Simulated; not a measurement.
## EuZn2P2: the effect of Hubbard term

The system is EuZn2P2.

```
Eu Zn P
1.0
     4.06419    0.00000    0.00000
    -2.03209    3.51969    0.00000
     0.00000    0.00000    6.91073
Eu Zn P
1 2 2
Direct
  0.00000 0.00000 0.00000
  0.33333 0.66667 0.63406
  0.66667 0.33333 0.36594
  0.33333 0.66667 0.27023
  0.66667 0.33333 0.72977
```

The cell is a database's computed one.

Alike in all runs:

```yaml
Program: an electronic-structure code
Task: band structure
Functional: PBEsol
Potentials_or_basis: built-in PAW
Cutoff: "420 eV (not typed: the program's choice for these potentials)"
k_mesh: 8 × 8 × 4
Occupations: fermi-dirac, width 0.05 eV
Spin: collinear spin, ferromagnetic start
Starting_moments: "[7.0, 0.0, 0.0, 0.0, 0.0] μB"
Path: "[[\"G\", \"M\", \"K\", \"G\", \"A\", \"L\", \"H\", \"A\"], [\"L\", \"M\"], [\"K\", \"H\"]]"
Points_for_each_segment_of_the_path: 14
Hubbard_projectors: ortho-atomic (the default)
Double_counting: fll (the default)
```

| Hubbard term | pressure (GPa) | largest force (eV/Å) |
| --- | --- | --- |
| none | -3.2 | 0.14 |
| Eu f U = 1 eV | -2.8 | 0.12 |
| Eu f U = 2 eV | -2.5 | 0.09 |
| Eu f U = 3 eV | -2.2 | 0.06 |
| Eu f U = 4 eV | -2.0 | 0.04 |
| Eu f U = 5 eV | ? | ? |
| Eu f U = 6 eV | -1.6 | 0.04 |
| Eu f U = 8 eV | -1.4 | 0.05 |

Question: What does the run with Hubbard term Eu f U = 5 eV give?

Answer: Pressure -1.8 GPa; largest force 0.03 eV/Å.

Worked out: A parabola through the other rows of the pressure, of slope 0.183 GPa per eV there, gives -1.8 GPa, against the run's -1.8. A parabola through the other rows of the largest force, of slope -0.00569 eV/Å per eV there, gives 0.04 eV/Å, against the run's 0.03.

Caveats: a cell with one magnetic atom can't hold antiferromagnetic order, which such compounds often take; the PAW data sets come from PBE, with cores solved anew for the run's functional, which leaves a small shift of forces and pressure; the magnetic or orbital state may not be the lowest (some runs).

Wall-clock times with 5 atoms in the input: PBEsol band structure, 34 s; PBEsol+U band structure (7 runs), 30 to 46 s each. They ran on 2 threads of Arm Neoverse V2. Launch command: `dft run input.yaml --threads 2 --pin off --max-ram 5632MiB --backend cpu --events-out ev --progress --plain --runs-dir out`. The times give a sense of scale, and aren't a controlled comparison. The hosts were shared, so the times are rough. The program was a development build.
